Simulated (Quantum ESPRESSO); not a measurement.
# InTe under changes of volume

One of the cells (33.424 Å³/atom); the others are scaled copies at fixed shape and fractional positions:

```xyz
8
Lattice="-4.3088 4.3088 3.6005 4.3088 -4.3088 3.6005 4.3088 4.3088 -3.6005" Properties=species:S:1:pos:R:3 pbc="T T T"
Te    2.7647   -1.5441    3.6005
Te    1.5441    2.7647    3.6005
Te    2.7647    1.5441    0.0000
Te    1.5441    5.8529    0.0000
In    0.0000    4.3088    1.8003
In    4.3088    0.0000    1.8003
In    0.0000    0.0000    1.8003
In    0.0000    0.0000    5.4008
```

The cell is a database's computed one.

* Program: Quantum ESPRESSO 7.5
* Functional: LDA
* Potentials or basis: GBRV 1.5 LDA
* Cutoff: 762 eV
* Density cutoff: 6095 eV
* k mesh: 4 × 4 × 4
* Occupations: fermi-dirac, width 0.05 eV
* Spin: no spin polarisation

| volume (Å³/atom) | energy over the lowest point (meV/atom) | pressure (GPa) |
| --- | --- | --- |
| 31.418 | 0.00 | -0.7 |
| 32.087 | 4.10 | -1.5 |
| 32.755 | 11.52 | -2.2 |
| 33.424 | 21.84 | -2.9 |
| 34.092 | ? | ? |
| 34.761 | 49.93 | -4.0 |
| 35.429 | 67.10 | -4.4 |

Question: What does the run at 34.092 Å³/atom give?

Answer: Energy over the lowest point 34.76 meV/atom; pressure -3.5 GPa.

Worked out: A Birch-Murnaghan fit of order 3 (a polynomial in V^(-2/3)) to the other rows has its minimum at 31.02 Å³/atom, just outside them, with B0 = V·E''(V) = 45 GPa and B' = 4.8 at fixed shape and positions, which overstates the stiffness. It gives 34.74 meV/atom at 34.092 Å³/atom, against the run's 34.76, and -dE/dV = -3.4 GPa, against -3.5.

Energies are extrapolated to zero smearing.

Timing: 7 timed runs behind this (LDA single point; inputs of 8 atoms) needed 1.9 to 2.8 min of wall time each (median 2.1 min), on 2 MPI ranks of Arm Neoverse V1. Launch command: `OMP_NUM_THREADS=1 mpirun -n 2 pw.x -nk 2 -in pw.in > pw.out`. The hosts were shared with other jobs, which can slow a run.
